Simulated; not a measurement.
# Exact exchange in MnTlF3: computed gaps, pressures and moments at one geometry

```yaml
crystal:
  lattice:
    - [2.99503, -2.99505, 0.00052]
    - [2.99503, 2.99505, 0.00052]
    - [-0.00112, 0.00000, 4.23411]
  atoms:
    - { symbol: F, position: [0.99757, 0.49755, 0.48694] }
    - { symbol: F, position: [0.49985, 0.49985, 0.98827] }
    - { symbol: F, position: [0.49755, 0.99757, 0.48694] }
    - { symbol: Mn, position: [0.49726, 0.49726, 0.48867] }
    - { symbol: Tl, position: [0.99744, 0.99744, 0.98846] }
```

All runs: unnamed code, plane waves and PAW, scalar-relativistic (no spin–orbit coupling), 4×4×4 k-mesh, Gaussian smearing of 0.05 eV. Semilocal reference PBE +U (Mn: 3.9 eV), ferromagnetic start: gap 2.46 eV, pressure 4.7 GPa, largest spin moment 4.24 μB. The hybrids carry no U and start from the reference's converged state.

(1) What gap and pressure does HSE06, ferromagnetic start give at this geometry?

(2) And the other functionals?

Answers

(1) Gap 3.31 eV, pressure 2.1 GPa.

(2) 
| functional | gap | pressure (GPa) | largest spin moment in an atom's sphere (μB) | cutoff (eV) | core-seconds |
| --- | --- | --- | --- | --- | --- |
| HSE06, ferromagnetic start | 3.31 eV | 2.1 | 4.28 | 420 | 240 |
| PBE0-type hybrid with an exact-exchange fraction of 0.2, ferromagnetic start | 3.44 eV | 2.3 | 4.26 | 420 | 240 |
| PBE0 + D4, ferromagnetic start | 4.04 eV | 0.0 | 4.28 | 420 | 280 |
| PBE0-type hybrid with an exact-exchange fraction of 0.35, ferromagnetic start | 5.25 eV | 1.3 | 4.31 | 420 | 290 |

In the PBE0 form the gap grows almost linearly with the exact-exchange fraction, by 1.21 eV for each tenth. HSE06 has the same quarter of exact exchange as PBE0 but screens its long-range part, and its gap is 0.73 eV narrower. On shared hosts the hybrid runs at the reference's cutoff took roughly 19 to 23 times the core time of the semilocal one on the same mesh from its converged state, with some more bands.

Caveats: a switch of the dispersion coefficients is near; core times come from shared hosts and scatter; gaps are read on a coarse mesh; not tested for a lower state; only parallel moments were run, and the real order may differ, which changes gaps; state of the open shells carried from another run; stress loosely converged; the structure was taken from the Materials Project database, whose cells are computed, and wasn't matched to a measured crystal.

Hardware for the timed runs behind this: 4 threads of Arm Neoverse V1. The machines were shared with other jobs. The program was a development build.
